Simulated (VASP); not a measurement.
Set up this calculation in VASP 6.6.1, as the native input.

* Task: single point
* Functional: PBE
* Potentials or basis: VASP PAW PBE potentials, release 64 (Y_sv, Ni, P)
* Cutoff: 520 eV
* k mesh: 10 × 10 × 10
* Occupations: fermi-dirac, width 0.05 eV
* Spin: collinear spin, ferromagnetic start
* Starting moments: [0.0, 1.0, 1.0, 0.0, 0.0] μB
* Further INCAR settings: ALGO = Normal; EDIFF = 1e-07; NBANDS = 32

The structure of YNi2P2 lies in POSCAR:

```
YNi2P2
1.0
   -1.9295000000      1.9295000000      4.6660000000
    1.9295000000     -1.9295000000      4.6660000000
    1.9295000000      1.9295000000     -4.6660000000
Y Ni P
1 2 2
Direct
    0.0000000000      0.0000000000      0.0000000000
    0.2500000000      0.7500000000      0.5000000000
    0.7500000000      0.2500000000      0.5000000000
    0.6250000000      0.6250000000      0.0000000000
    0.3750000000      0.3750000000      0.0000000000
```

These files were run (other wordings do the same):

INCAR

```
SYSTEM = YNi2P2
PREC = Accurate ; ENCUT = 520
EDIFF = 1E-7 ; ISMEAR = -1
SIGMA = 0.05 ; LREAL = .FALSE.
LASPH = .TRUE. ; NELM = 150
ALGO = Normal ; ISIF = 2
LWAVE = .FALSE. ; LCHARG = .TRUE.
ISPIN = 2 ; MAGMOM = 0 1 1 0 0
LORBIT = 11 ; LMAXMIX = 4
GGA = PE ; LELF = .TRUE.
LVHAR = .TRUE. ; NBANDS = 32
```

KPOINTS

```
Automatic mesh
0
G
  10 10 10
  0 0 0
```

Potentials or basis: VASP PAW PBE potentials, release 64 (Y_sv, Ni, P).

Launch:

```bash
$ cat potpaw_PBE.64/Y_sv/POTCAR potpaw_PBE.64/Ni/POTCAR potpaw_PBE.64/P/POTCAR > POTCAR
$ mpirun -np 1 vasp_std > vasp.out
```

It gave:

* Pressure: 3.3 GPa
* Largest force: 0.337 eV/Å
* Band gap on the k mesh: none (metal or under the smearing width)
* Net moment: 0.00 μB per cell
* Valence electrons inside the program's atomic spheres: Y 9.71; Ni 9.59; P 2.47

Caveat: the cell's inner coordinates are idealised or old, which leaves forces on the atoms.

Run time: 15 min on 1 thread of Intel(R) Xeon(R) Platinum 8488C (Sapphire Rapids), on a shared host, peak memory 0.56 GiB.
